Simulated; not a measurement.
# MoSe2: settings compared

One slab, MoSe2, is run at these levels: PBEsol, PBE; tasks: relaxation of cell and atoms, relaxation of the atoms.

All numbers are computed with an electronic-structure code; they aren't measurements. Logs are shortened: lines on timing, memory, paths and dates and some standing lists are left out, and cuts for length are marked.

## (1) Starting point

The cell holds a slab with vacuum, 12 atoms: a = 3.321 Å, b = 3.321 Å, c = 36.044 Å, α = 90.00°, β = 90.00°, γ = 120.00°.

## (2) Relaxation of cell and atoms, PBEsol, target pressure 2 GPa, at which the enthalpy is minimised

The input, input.yaml:

```yaml
crystal:
  lattice:
    - [3.3211509288, 0.0, 0.0]
    - [-1.6605754644, 2.8762010742, 0.0]
    - [0.0, 0.0, 36.0444960177]
  atoms:
    - { symbol: Mo, position: [0.3333333333, 0.6666666667, 0.09443561] }
    - { symbol: Mo, position: [0.3333333333, 0.6666666667, 0.71745769] }
    - { symbol: Mo, position: [0.6666666667, 0.3333333333, 0.28254231] }
    - { symbol: Mo, position: [0.6666666667, 0.3333333333, 0.90556439] }
    - { symbol: Se, position: [0.6666666667, 0.3333333333, 0.04853547] }
    - { symbol: Se, position: [0.6666666667, 0.3333333333, 0.67161691] }
    - { symbol: Se, position: [0.3333333333, 0.6666666667, 0.2366364] }
    - { symbol: Se, position: [0.3333333333, 0.6666666667, 0.85966561] }
    - { symbol: Se, position: [0.6666666667, 0.3333333333, 0.14033439] }
    - { symbol: Se, position: [0.6666666667, 0.3333333333, 0.7633636] }
    - { symbol: Se, position: [0.3333333333, 0.6666666667, 0.32838309] }
    - { symbol: Se, position: [0.3333333333, 0.6666666667, 0.95146453] }
hamiltonian:
  xc: pbesol
  pseudopotentials: { kind: paw }
kpoints:
  mp_grid: { grid: [7, 7, 1] }
scf:
  occupations: { method: fermi_dirac, width: 0.05 }
output:
  forces: true
  stress: true
  eigenvalues: true
relax:
  f_tol: 0.01
  max_steps: 40
  cell: { stress_tol: 0.05, p_target: 2.0 }
```

Potentials or basis: built-in PAW.

Command:

```sh
dft run input.yaml --threads 4 --pin off --max-ram 11264MiB --backend cpu --events-out ev --progress --plain --runs-dir out
```

Log:

```text
Warning: RAYON_NUM_THREADS=4 ignored (pool sized by the plan → 4); use --threads N
Engine: dft, aarch64-unknown-linux-gnu
Pseudopotentials: kind: paw
Pseudopotential: Mo, paw, valence charge 14, recommended cutoff 420 eV (normal), Mo.paw
Pseudopotential: Se, paw, valence charge 16, recommended cutoff 420 eV (normal), Se.paw
Functional definition: PBEsol
  exchange = pbesol_x
  correlation = pbesol_c
Crystal: 12 atoms, lattice volume = 344.308 Å³
Basis set: ecut = 420 eV, 6841 PW (Γ), exchange–correlation on 48×48×486 points (8 copies of the dense FFT grid, shifted against one another)
Bands: 111, of which v1, the nominal top of the filled ones, is band 92 counted from 1 (91 counted from 0)
[... 502 lines left out ...]
  k-point 1: bands = ["-47.8900", "-47.8900", "-47.8900", "-47.8900", "-34.6643", "-34.6642", "-34.6639", "-34.6639", "-34.6636", "-34.6636", "-34.6634", "-34.6634", "-34.6634", "-34.6633", "-34.6629", "-34.6629", "-34.6628", "-34.6627", "-34.6624", "-34.6623", "-34.6300", "-34.6300", "-34.6296", "-34.6296", "-34.6293", "-34.6292", "-34.6291", "-34.6290", "-34.6290", "-34.6288", "-34.6287", "-34.6285", "-34.6285", "-34.6282", "-34.6281", "-34.6278", "-34.6158", "-34.6156", "-34.6151", "-34.6149", "-34.6135", "-34.6133", "-34.6128", "-34.6126", "-22.1039", "-22.1038", "-22.1038", "-22.1038", "-21.9386", "-21.9386", "-21.9384", "-21.9384", "-21.8928", "-21.8928", "-21.8926", "-21.8926", "-1.6217", "-1.4785", "-1.4779", "-1.2261", "-0.7977", "-0.4669", "-0.4662", "-0.2395", "6.7457", "7.2480", "7.2492", "8.1262", "9.1800", "9.9016", "9.9219", "9.9220", "9.9774", "10.1927", "10.1935", "10.6754", "10.9048", "10.9252", "10.9252", "10.9517", "11.1930", "11.2393", "11.2394", "11.2799", "11.5822", "11.6461", "11.6462", "11.9565", "12.5594", "12.6470", "12.6473", "12.6682", "15.0045", "15.1559", "15.1560", "15.2266", "15.4446", "15.4465", "15.4664", "15.4667", "15.5026", "15.5825", "15.5831", "15.7988", "16.0443", "16.2040", "16.2041", "16.2855", "19.8906", "20.1468", "20.1471"]
  k-point 2: bands = ["-47.8779", "-47.8779", "-47.8778", "-47.8778", "-34.6644", "-34.6643", "-34.6638", "-34.6637", "-34.6637", "-34.6637", "-34.6632", "-34.6631", "-34.6612", "-34.6612", "-34.6607", "-34.6607", "-34.6606", "-34.6605", "-34.6602", "-34.6602", "-34.6305", "-34.6303", "-34.6301", "-34.6299", "-34.6299", "-34.6299", "-34.6296", "-34.6296", "-34.6294", "-34.6293", "-34.6293", "-34.6290", "-34.6289", "-34.6286", "-34.6283", "-34.6279", "-34.6147", "-34.6146", "-34.6140", "-34.6139", "-34.6123", "-34.6122", "-34.6117", "-34.6115", "-22.0743", "-22.0743", "-22.0743", "-22.0742", "-22.0696", "-22.0696", "-22.0693", "-22.0693", "-21.9227", "-21.9227", "-21.9225", "-21.9225", "-0.8373", "-0.7218", "-0.7212", "-0.4883", "-0.3140", "-0.0423", "-0.0419", "0.1135", "7.3755", "7.6846", "7.6855", "8.2287", "8.4623", "8.5814", "8.5824", "8.5886", "9.1430", "9.2277", "9.2789", "9.2794", "10.4310", "10.4849", "10.4850", "10.5464", "10.8674", "11.1057", "11.1061", "11.5375", "11.6110", "11.6128", "11.6130", "11.6358", "11.6802", "11.8049", "11.8052", "11.8361", "14.3066", "14.6912", "14.6914", "14.8537", "14.9861", "14.9866", "15.1624", "15.2616", "15.3055", "15.9543", "15.9550", "16.3958", "16.4496", "16.7120", "16.7125", "16.9348", "19.9145", "19.9153", "19.9833"]
  k-point 7: bands = ["-47.8641", "-47.8641", "-47.8641", "-47.8641", "-34.6626", "-34.6626", "-34.6620", "-34.6620", "-34.6617", "-34.6616", "-34.6611", "-34.6611", "-34.6605", "-34.6605", "-34.6601", "-34.6601", "-34.6598", "-34.6598", "-34.6596", "-34.6596", "-34.6317", "-34.6312", "-34.6310", "-34.6308", "-34.6307", "-34.6305", "-34.6301", "-34.6301", "-34.6299", "-34.6296", "-34.6292", "-34.6292", "-34.6292", "-34.6288", "-34.6286", "-34.6285", "-34.6136", "-34.6135", "-34.6129", "-34.6128", "-34.6111", "-34.6110", "-34.6104", "-34.6104", "-22.1298", "-22.1298", "-22.1296", "-22.1296", "-22.0420", "-22.0420", "-22.0418", "-22.0418", "-22.0410", "-22.0410", "-22.0410", "-22.0410", "0.3719", "0.3994", "0.3997", "0.4508", "0.4899", "0.5404", "0.5405", "0.5674", "7.4833", "7.5276", "7.5366", "7.5367", "7.7044", "7.7045", "7.7170", "7.7298", "8.8505", "8.8506", "8.9695", "9.0035", "9.0587", "9.1383", "9.1388", "9.2495", "9.6394", "9.6854", "9.9382", "9.9388", "10.6460", "10.7003", "10.7010", "11.0808", "12.4344", "12.5486", "12.5489", "12.6935", "14.4297", "14.5806", "14.5808", "14.7122", "14.7414", "15.2552", "15.2559", "15.5573", "15.7857", "15.7860", "15.8736", "15.9746", "16.8931", "17.2054", "17.2056", "17.6590", "18.9655", "19.3490", "19.5710"]
--- Relaxed structure (25 steps of the walk, 24 accepted, 1 SCFs on fresh bases) ---
  F+E_penalty+E_count = -62992.09395380 eV   max|allowed force component| = 3.216e-3 eV/Å   (the final SCF, on the basis selected at the relaxed cell)
  cell:  # Å, volume = 230.7407 Å³
    - [3.2480313854084186, -1.288286097074483e-32, -1.36817041955326e-16]
    - [-1.6240156927042093, 2.8128776920528558, 6.8408520977663e-17]
    - [-1.4848772096139876e-15, -3.069555127089775e-31, 25.25533312808645]
  atoms:
    - { symbol: Mo, position: [0.3333333333333334, 0.6666666666666667, 0.12487857216932373] }
    - { symbol: Mo, position: [0.33333333333333326, 0.6666666666666667, 0.6250959447293832] }
    - { symbol: Mo, position: [0.6666666666666667, 0.33333333333333337, 0.3749040552706169] }
    - { symbol: Mo, position: [0.6666666666666667, 0.33333333333333337, 0.8751214278306761] }
    - { symbol: Se, position: [0.6666666666666666, 0.33333333333333337, 0.05885586410632117] }
    - { symbol: Se, position: [0.6666666666666665, 0.33333333333333337, 0.559065806648395] }
    - { symbol: Se, position: [0.3333333333333335, 0.6666666666666667, 0.308876856902572] }
    - { symbol: Se, position: [0.3333333333333333, 0.6666666666666667, 0.8090988248579126] }
    - { symbol: Se, position: [0.6666666666666666, 0.33333333333333337, 0.1909011751420878] }
    - { symbol: Se, position: [0.6666666666666666, 0.33333333333333337, 0.691123143097428] }
    - { symbol: Se, position: [0.33333333333333354, 0.6666666666666667, 0.4409341933516051] }
    - { symbol: Se, position: [0.33333333333333337, 0.6666666666666667, 0.9411441358936787] }
```

It took 3.4 min on 4 threads of Arm Neoverse V1, shared host; peak memory 1.2 GiB.

What came out:

| Quantity | Value |
| --- | --- |
| Free energy | -62992.0940 eV |
| Relaxed volume | 19.23 Å³/atom |
| Relaxed cell | a = 3.248 Å, b = 3.248 Å, c = 25.255 Å, α = 90.00°, β = 90.00°, γ = 120.00° |
| Space group after relaxing (to 0.05 Å) | P6_3/mmc (No. 194) |
| Energy change on relaxing (the enthalpy is what falls) | -7.1 meV/atom |
| Ionic steps | 25 |
| Largest force after relaxing | 0.003 eV/Å |
| Band gap on the k mesh | 0.89 eV, indirect (least direct gap 1.74 eV) |

Forces on the atoms (eV/Å):
```
Mo   0.000  0.000  0.001
Mo   0.000  0.000 -0.002
Mo   0.000  0.000  0.002
Mo   0.000  0.000 -0.001
Se   0.000  0.000  0.000
Se   0.000  0.000 -0.002
Se   0.000  0.000 -0.001
Se   0.000  0.000 -0.003
Se   0.000  0.000  0.003
Se   0.000  0.000  0.001
Se   0.000  0.000  0.002
Se   0.000  0.000  0.000
```

The path:
```csv
step,energy change (eV),largest force (eV/Å),volume (Å³)
1,0.0000,0.1425,344.31
2,0.2927,0.0845,303.27
3,-0.0121,0.0846,301.92
4,-0.0141,0.0656,296.82
5,-0.0045,0.0985,291.42
6,-0.0278,0.0759,288.67
7,0.0102,0.1016,281.46
8,-0.0280,0.0766,280.02
9,-0.0090,0.0773,274.49
10,-0.0191,0.1668,271.57
11,-0.0204,0.0945,267.45
12,-0.0253,0.0734,264.03
13,-0.0264,0.0858,260.20
14,-0.0269,0.0572,256.71
15,-0.0426,0.0685,254.20
16,-0.0056,0.0745,248.18
17,-0.0681,0.0846,249.67
18,-0.0376,0.0767,243.41
19,-0.0452,0.0865,240.68
20,-0.0557,0.0834,237.62
21,-0.0656,0.1279,234.46
22,-0.0785,0.0746,231.98
23,-0.0942,0.0327,230.98
24,-0.0925,0.0028,230.74
25,-0.0856,0.0032,230.74
```

Final structure:
```cif
data_structure
_symmetry_space_group_name_H-M 'P 1'
_symmetry_Int_Tables_number 1
_cell_length_a 3.2480
_cell_length_b 3.2480
_cell_length_c 25.2553
_cell_angle_alpha 90.000
_cell_angle_beta 90.000
_cell_angle_gamma 120.000
_cell_volume 230.74
loop_
_atom_site_label
_atom_site_type_symbol
_atom_site_fract_x
_atom_site_fract_y
_atom_site_fract_z
_atom_site_occupancy
Mo1 Mo 0.33333 0.66667 0.12488 1
Mo2 Mo 0.33333 0.66667 0.62510 1
Mo3 Mo 0.66667 0.33333 0.37490 1
Mo4 Mo 0.66667 0.33333 0.87512 1
Se1 Se 0.66667 0.33333 0.05886 1
Se2 Se 0.66667 0.33333 0.55907 1
Se3 Se 0.33333 0.66667 0.30888 1
Se4 Se 0.33333 0.66667 0.80910 1
Se5 Se 0.66667 0.33333 0.19090 1
Se6 Se 0.66667 0.33333 0.69112 1
Se7 Se 0.33333 0.66667 0.44093 1
Se8 Se 0.33333 0.66667 0.94114 1
```

Levels at points of the mesh, in eV from the valence-band top:
```
           k point  band 90  band 91  band 92  band 93  band 94  band 95
(0.00, 0.00, 0.00)    -0.17    -0.17     0.00     2.53     2.53     2.55
```

Caveat: the volume moved by over 15 %; odd divisions of the mesh miss points on the zone boundary, where band edges often lie, so the gap on the mesh can be too wide; the plane-wave basis is chosen anew once the cell has moved, so the energies of steps on either side of that aren't comparable; the PAW data sets come from PBE, with cores solved anew for the run's functional, which leaves a small shift of forces and pressure.

## (3) Relaxation of the atoms, PBE (strained by -2 %)

input.yaml: that of step 2 with these lines changed.

```diff
@@ -4,3 +4,3 @@
     - [-1.6605754644, 2.8762010742, 0.0]
-    - [0.0, 0.0, 36.0444960177]
+    - [0.0, 0.0, 35.3236060973]
   atoms:
@@ -19,3 +19,3 @@
 hamiltonian:
-  xc: pbesol
+  xc: pbe
   pseudopotentials: { kind: paw }
@@ -32,2 +32 @@
   max_steps: 40
-  cell: { stress_tol: 0.05, p_target: 2.0 }
```

Potentials or basis: built-in PAW.

Command:

```sh
dft run input.yaml --threads 4 --pin off --max-ram 11264MiB --backend cpu --events-out ev --progress --plain --runs-dir out
```

It took 45 s on 4 threads of Arm Neoverse V2, shared host; peak memory 1.1 GiB.

It converged, with:

| Property | Result |
| --- | --- |
| Free energy | -63584.9246 eV |
| Energy gained by relaxing | 16.7 meV/atom |
| Ionic steps | 9 |
| Band gap on the k mesh | 1.59 eV, indirect (least direct gap 1.79 eV) |

The path:
```csv
step,energy change (eV),largest force (eV/Å)
1,0.0000,0.8373
2,-0.0078,0.7540
3,-0.1667,0.0485
4,-0.1789,0.0204
5,-0.1890,0.0155
6,-0.1953,0.0061
7,-0.1987,0.0033
8,-0.2004,0.0021
9,-0.2008,0.0005
```

Final structure:
```yaml
crystal:
  lattice:
    - [3.32115, 0.00000, 0.00000]
    - [-1.66058, 2.87620, 0.00000]
    - [0.00000, 0.00000, 35.32361]
  atoms:
    - { symbol: Mo, position: [0.33333, 0.66667, 0.10595] }
    - { symbol: Mo, position: [0.33333, 0.66667, 0.68083] }
    - { symbol: Mo, position: [0.66667, 0.33333, 0.31917] }
    - { symbol: Mo, position: [0.66667, 0.33333, 0.89405] }
    - { symbol: Se, position: [0.66667, 0.33333, 0.05872] }
    - { symbol: Se, position: [0.66667, 0.33333, 0.63360] }
    - { symbol: Se, position: [0.33333, 0.66667, 0.27193] }
    - { symbol: Se, position: [0.33333, 0.66667, 0.84681] }
    - { symbol: Se, position: [0.66667, 0.33333, 0.15319] }
    - { symbol: Se, position: [0.66667, 0.33333, 0.72807] }
    - { symbol: Se, position: [0.33333, 0.66667, 0.36640] }
    - { symbol: Se, position: [0.33333, 0.66667, 0.94128] }
```

Levels at points of the mesh, in eV from the valence-band top:
```tsv
k point	band 88	band 89	band 90	band 91	band 92	band 93	band 94	band 95	band 96	band 97
(0.00, 0.00, 0.00)	-1.12	-0.38	-0.24	-0.10	0.00	2.85	2.85	2.85	2.85	2.86
```

Caveat: odd divisions of the mesh miss points on the zone boundary, where band edges often lie, so the gap on the mesh can be too wide; the thresholds are loose for stress.

## (4) Relaxation of the atoms, PBE (strained by +4 %)

input.yaml: that of step 3 with these lines changed.

```diff
@@ -4,3 +4,3 @@
     - [-1.6605754644, 2.8762010742, 0.0]
-    - [0.0, 0.0, 35.3236060973]
+    - [0.0, 0.0, 37.4862758584]
   atoms:
```

Command:

```sh
dft run input.yaml --threads 4 --pin off --max-ram 11264MiB --backend cpu --events-out ev --progress --plain --runs-dir out
```

Run time: 65 s. Hardware: 4 threads of Arm Neoverse V2, shared host; peak memory 1.2 GiB.

The run converged. Its results:

* Free energy: -63584.9246 eV
* Energy gained by relaxing: 14.6 meV/atom
* Ionic steps: 10
* Band gap on the k mesh: 1.61 eV, indirect (least direct gap 1.79 eV)

The path:
| step | energy change (eV) | largest force (eV/Å) |
| --- | --- | --- |
| 1 | 0.0000 | 0.7871 |
| 2 | -0.1665 | 0.0493 |
| 3 | -0.1685 | 0.0058 |
| 4 | -0.1685 | 0.0058 |
| 5 | -0.1711 | 0.0370 |
| 6 | -0.1736 | 0.0407 |
| 7 | -0.1752 | 0.0193 |
| 8 | -0.1756 | 0.0028 |
| 9 | -0.1757 | 0.0016 |
| 10 | -0.1757 | 0.0009 |

Final structure:
```xyz
12
Lattice="3.3212 0.0000 0.0000 -1.6606 2.8762 0.0000 0.0000 0.0000 37.4863" Properties=species:S:1:pos:R:3 pbc="T T T"
Mo    0.0000    1.9175    3.7690
Mo    0.0000    1.9175   26.1191
Mo    1.6606    0.9587   11.3671
Mo    1.6606    0.9587   33.7173
Se    1.6606    0.9587    2.1004
Se    1.6606    0.9587   24.4507
Se    0.0000    1.9175    9.6985
Se    0.0000    1.9175   32.0487
Se    1.6606    0.9587    5.4376
Se    1.6606    0.9587   27.7878
Se    0.0000    1.9175   13.0355
Se    0.0000    1.9175   35.3859
```

Levels at points of the mesh, in eV from the valence-band top:
```csv
k point,band 89,band 90,band 91,band 92,band 93,band 94,band 95,band 96
"(0.00, 0.00, 0.00)",-0.36,-0.23,-0.10,0.00,2.86,2.86,2.87,2.87
```

Caveat: odd divisions of the mesh miss points on the zone boundary, where band edges often lie, so the gap on the mesh can be too wide; the thresholds are loose for stress.

## (5) Overview

```tsv
task	level	cell	target pressure (GPa)	gap on the mesh (eV)
relaxation of cell and atoms	PBEsol	relaxed to 2 GPa	2	0.89
relaxation of the atoms	PBE	atoms relaxed from: strained by -2 %	-	1.59
relaxation of the atoms	PBE	atoms relaxed from: strained by +4 %	-	1.61
```

Alike in all rows: potentials or basis built-in PAW; no spin polarisation; k mesh 7 × 7 × 1; cutoff (eV) 420; smearing fermi-dirac 0.05 eV.

Caveats: odd divisions of the mesh miss points on the zone boundary, where band edges often lie, so the gap on the mesh can be too wide; the thresholds are loose for stress (some runs); the volume moved by over 15 % (some runs); the plane-wave basis is chosen anew once the cell has moved, so the energies of steps on either side of that aren't comparable (some runs); the PAW data sets come from PBE, with cores solved anew for the run's functional, which leaves a small shift of forces and pressure (some runs).

Absolute energies hang on the potentials; compare differences alone.
